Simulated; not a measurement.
**CsCdCl$_{3}$: strain energy, fitted**

CsCdCl$_{3}$, Pm-3m, a = 5.257 Å. The structure is a COD entry; whether it is the stable form wasn't checked. The program: r2SCAN, PAW, 500 eV, Γ-centred 6×6×6 mesh on 5 atoms, Gaussian smearing 0.02 eV; no spin polarisation. Series: uniaxial strain along c, with a, b and atoms relaxed; x is the strain in per cent. y is the free energy over the unstrained cell, V0 = 29.062 Å³/atom.

| x (%) | y (meV/atom) |
| --- | --- |
| -6.0 | ? |
| -4.0 | 8.78 |
| -2.0 | 2.06 |
| 0.0 | 0.00 |
| 2.0 | 1.75 |
| 4.0 | 6.59 |
| 6.0 | 13.89 |

Problem. Fit y = c2 x² + c3 x³ to the other rows, turn c2 into a modulus, and predict the missing energy.

Solution. Least squares on the rows shown. y = 0.48236 x² − 0.016248 x³. In eV per unit strain² c2 is 4.824; this is Young's modulus along the axis (E = ½ Y V0 ε²): 2 × 4.824 × 160.2 / (29.062) = 53 GPa. At x = -6.0 the fit asked for gives 20.87 meV/atom. The run gave 21.21 meV/atom, so the fit is 0.34 meV/atom too low, 1.6 % of the span of the series, against an rms of 0.05 meV/atom on the fitted rows. The row lies outside the fitted range. With a term in x⁴ added, a fit to the same known rows predicts 21.29 meV/atom, so most of the miss is curvature that the known rows already hold.

Symmetry holds off the tilts and polar distortions that many cubic perovskites undergo.

Timing: 14 of the runs behind this (inputs of 5 atoms) took 14 to 86 s of wall time each (median 48 s), on one thread of Arm Neoverse V1 or Arm Neoverse V2. Among them: r2SCAN single point, 14 s; r2SCAN cell relaxation (6 runs), 62 to 86 s each. The times give a sense of scale, and aren't a controlled comparison. The hosts were shared with other jobs. The program was a development build.
